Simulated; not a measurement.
**GaP (F-43m), random displacements**

Computed with an electronic-structure code, DFT PBE, scalar-relativistic, plane waves, PAW. The runs took a 420 eV cutoff, a Γ-centred 6×6×6 mesh and Gaussian smearing (0.05 eV). No spin polarisation. Energies are free energies at this smearing, counted from the undisturbed cell; pressure is positive in compression.

The undisturbed cell (as given, not relaxed at this level):

```
Ga P
1.0
     5.45050    0.00000    0.00000
     0.00000   -5.45050    0.00000
     0.00000    0.00000   -5.45050
Ga P
4 4
Direct
  0.00000 0.50000 0.50000
  0.50000 0.00000 0.50000
  0.50000 0.50000 0.00000
  0.00000 0.00000 0.00000
  0.75000 0.75000 0.75000
  0.25000 0.25000 0.75000
  0.25000 0.75000 0.25000
  0.75000 0.25000 0.25000
```

The atoms are displaced (Å, in the unstrained cell):

| atom | ux | uy | uz |
| --- | --- | --- | --- |
| Ga1 | 0.005 | -0.091 | 0.019 |
| Ga2 | -0.059 | -0.048 | 0.002 |
| Ga3 | 0.017 | -0.043 | 0.018 |
| Ga4 | 0.016 | 0.076 | 0.006 |
| P5 | -0.014 | 0.031 | -0.046 |
| P6 | -0.037 | 0.021 | -0.028 |
| P7 | -0.095 | 0.059 | -0.035 |
| P8 | 0.166 | -0.005 | 0.064 |

Strain (Voigt, engineering shear): (-0.0526, -0.0137, 0.0315, -0.0159, -0.0100, 0.0484).

Problem. What are the energy change, the stress and the forces?

Solution. ΔE = 125.3 meV/atom; stress (xx, yy, zz, yz, xz, xy; compression positive) (9.72, 8.19, 4.29, 0.49, 3.07, -6.41) GPa; gap on the mesh 0.92 eV.
```tsv
atom	Fx (eV/Å)	Fy	Fz
Ga1	-0.83	1.77	-1.87
Ga2	0.88	0.04	0.20
Ga3	-0.39	1.25	-1.22
Ga4	0.30	-0.14	-0.37
P5	-0.26	-0.85	1.64
P6	0.13	-0.64	0.60
P7	2.01	-1.43	1.45
P8	-1.84	0.00	-0.43
```

Cost: 1 run of about 1.6 core-minutes, on Arm Neoverse V1 (shared hosts).